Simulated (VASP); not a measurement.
Input of a VASP 6.6.1 run:

Contents of INCAR:

```
ALGO = Normal
EDIFF = 1E-6
ENCUT = 520
GGA = PS
ISIF = 2
ISMEAR = 0
LASPH = True
LCHARG = False
LREAL = False
LWAVE = False
NBANDS = 20
NELM = 100
PREC = Accurate
SIGMA = 0.01
```

File KPOINTS:

```
k-points
0
Gamma
  6 6 4
```

Contents of POSCAR:

```
CaH2O2
1.0
    3.5404940539      0.0000000000      0.0000000000
   -1.7702470270      3.0661576208      0.0000000000
    0.0000000000      0.0000000000      4.8446269988
Ca H O
1 2 2
Direct
    0.0000000000      0.0000000000      0.0000000000
    0.3333333333      0.6666666667      0.5715000000
    0.6666666667      0.3333333333      0.4285000000
    0.3333333333      0.6666666667      0.7659000000
    0.6666666667      0.3333333333      0.2341000000
```

Potentials or basis: VASP PAW PBE potentials, release 64 (Ca_sv, H, O).

Run with:

```console
$ cat potpaw_PBE.64/Ca_sv/POTCAR potpaw_PBE.64/H/POTCAR potpaw_PBE.64/O/POTCAR > POTCAR
$ mpirun -np 1 vasp_std > vasp.out
```

Problem. Predict the largest force.

Solution. 1.929 eV/Å.

Problem. What does it give for the band gap on the k mesh?

Solution. 4.23 eV, direct.

Problem. Estimate the pressure.

Solution. 4.8 GPa.

Forces on the atoms (eV/Å):
```
Ca   0.000  0.000  0.000
H    0.000  0.000 -1.929
H    0.000  0.000  1.929
O    0.000  0.000  1.723
O    0.000  0.000 -1.723
```

Caveat: the PAW data sets were made with another functional, which shifts forces and pressure a little. A hybrid or GW would open this gap; PBEsol tends to underestimate it.

Timing: the PBEsol single point behind this (5 atoms in its input) needed 21 s of wall time on one MPI rank of Intel Xeon Platinum 8259CL (Skylake/Cascade Lake). The host was shared, so the time is rough.
